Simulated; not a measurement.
## Structure search for BeI2

The calculation used an electronic-structure code, DFT PBE, scalar-relativistic, plane waves, PAW. Settings: cutoff 420 eV, Γ-centred meshes spaced at most about 0.3 Å⁻¹, and about 0.25 Å⁻¹ or finer for metals (2π included), Gaussian smearing. No spin polarisation.

Formation energies are uncorrected and refer to the elements' standard structures at the same level.

Temperature and zero-point effects are left out. The comparison covers the computed candidates alone. Weakly bound directions are ill-defined at this level, which has no dispersion term (Ibam, P4_2/nmc, I4_1/amd, P4/mmm), and this can change margins and order among such cells. Spin–orbit coupling, which can matter for I, is left out. Kohn–Sham gaps at this level usually fall short of measured ones. The missing spin–orbit coupling can work the other way here. The zero gap of P4/mmm may come from the functional, which often closes small gaps. The reference form of I is held partly by dispersion forces, which this level lacks.

Invented guesses and database cells were relaxed alike, and ends that match in structure were merged. ΔE counts from the first row. Coordination counts I atoms around Be (those within 1.25 times the shortest such distance or 1.15 times the sum of covalent radii). The ends were matched against large subsets of the Crystallography Open Database and the Materials Project, so a missing match doesn't prove that a structure is unreported.

```csv
#,reached from,type and space group,atoms,Å³/atom,coordination,ΔE (meV/atom),gap on mesh (eV),in databases
1,a Materials Project cell,Ibam (No. 72),6,43.7,Be 4,0,4.20,"Materials Project, matches COD"
2,ZnCl2 type (P4_2/nmc),P4_2/nmc (No. 137),6,37.1,Be 4,49,3.14,no match
3,anatase type (I4_1/amd),I4_1/amd (No. 141),6,55.4,Be 2,268,4.24,no match
4,random cell,P4/mmm (No. 123),3,37.2,Be 4,1039,0.00,no match
```

The lowest: Space group Ibam (No. 72), orthorhombic, a = 6.827 Å, b = 12.523 Å, c = 6.130 Å. Around Be lie 4 I at 2.43 Å and 2 Be at 3.07 Å; around I lie 2 Be at 2.43 Å. Its energy over the elements is −0.582 eV/atom. It is a structure that the Crystallography Open Database (COD) lists.

```
Be I
1.0
    -3.41341    6.26152    3.06506
     3.41341   -6.26152    3.06506
     3.41341    6.26152   -3.06506
Be I
2 4
Cartesian
  0.0000 0.0000 1.5325
  0.0000 0.0000 4.5976
  2.0832 7.5921 0.0000
  1.3302 1.3306 0.0000
  2.0832 4.9309 3.0651
  1.3302 -1.3306 3.0651
```

The second: Space group P4_2/nmc (No. 137), tetragonal, a = 3.941 Å, c = 14.323 Å. Around Be lie 4 I at 2.45 Å; I has 2 Be at 2.45 Å. Counting I atoms around Be, the first and the second both have Be 4. Cells relaxed within their symmetry can be saddle points. Some candidate types were left out of the draw beforehand, so a known form may be missing.
